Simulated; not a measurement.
**FePO4: which magnetic order is lowest?**

```yaml
crystal:
  lattice:
    - [5.02700, 0.00000, 0.00000]
    - [-2.51350, 4.35351, 0.00000]
    - [0.00000, 0.00000, 11.23400]
  atoms:
    - { symbol: Fe, position: [0.45780, 0.00000, 0.33333] }
    - { symbol: Fe, position: [0.00000, 0.45780, 0.66667] }
    - { symbol: Fe, position: [0.54220, 0.54220, 0.00000] }
    - { symbol: P, position: [0.45620, 0.00000, 0.83333] }
    - { symbol: P, position: [0.00000, 0.45620, 0.16667] }
    - { symbol: P, position: [0.54380, 0.54380, 0.50000] }
    - { symbol: O, position: [0.41400, 0.31600, 0.39650] }
    - { symbol: O, position: [0.68400, 0.09800, 0.72983] }
    - { symbol: O, position: [0.90200, 0.58600, 0.06317] }
    - { symbol: O, position: [0.31600, 0.41400, 0.60350] }
    - { symbol: O, position: [0.09800, 0.68400, 0.27017] }
    - { symbol: O, position: [0.58600, 0.90200, 0.93683] }
    - { symbol: O, position: [0.41200, 0.26500, 0.87510] }
    - { symbol: O, position: [0.73500, 0.14700, 0.20843] }
    - { symbol: O, position: [0.85300, 0.58800, 0.54177] }
    - { symbol: O, position: [0.26500, 0.41200, 0.12490] }
    - { symbol: O, position: [0.14700, 0.73500, 0.79157] }
    - { symbol: O, position: [0.58800, 0.85300, 0.45823] }
```

Computed with plane-wave PAW DFT: r2SCAN with U_eff = 3.1 eV on Fe d (all-electron-ortho-atomic projectors), 500 eV cutoff, 6×6×2 Γ-centred mesh, fermi-dirac occupations of width 0.050 eV. The atoms are fixed and numbered as listed; spin is collinear, without spin-orbit coupling.

The cycle has several fixed points for this cell. Moments (μB):

```json
{"state": "A", "Fe1": "3.86", "Fe2": "3.86", "Fe3": "-3.85", "other atoms together": "0.49", "size of the net moment a cell": "5.00"}
{"state": "B", "Fe1": "0.00", "Fe2": "0.00", "Fe3": "0.00", "other atoms together": "0.00", "size of the net moment a cell": "0.00"}
{"state": "C", "Fe1": "3.86", "Fe2": "3.86", "Fe3": "3.86", "other atoms together": "1.47", "size of the net moment a cell": "15.00"}
```

Site moments are taken in small spheres that don't touch (radius about 0.4 of the atom's shortest bond), so those of the magnetic atoms read low, and they needn't add up to the net moment. State B was run without spin polarisation.

Q: What is the order in energy at zero smearing?

A: State A (antiparallel, not compensated) is lowest; C (parallel moments) lies 1.8 meV above it, B (without moments) lies 685 meV above it, all counted an atom of the cell.

Q: Which states have a gap on the mesh, and what pressure does each exert on this cell?

A: A: gap 3.17 eV, 3.0 GPa; B: no gap, -1.8 GPa; C: gap 3.12 eV, 3.0 GPa (positive in compression). Moments take up room: without them the pressure is lower, so that state wants a smaller cell.

Q: What does magnetism gain here?

A: 685 meV an atom of the cell, or 4108 meV for each Fe atom, against state B, which has none. A run without spin would miss this and give wrong energies and forces. That state isn't the paramagnet, which keeps its moments, so this is no ordering energy, and a U raises it further by its penalty on part-filled orbitals.

The cell is that of a Crystallography Open Database entry, unchanged.

Caveats: only orders that fit this cell and collinear spins were tried, so the true order may need a larger cell or canted moments; atoms and cell are not relaxed, and each state would relax in its own way; the U is a value in common use, not computed for this crystal; the k mesh is coarse, so differences of a few meV are uncertain where a state is a metal; one start a pattern, so a lower state of the same pattern may exist.
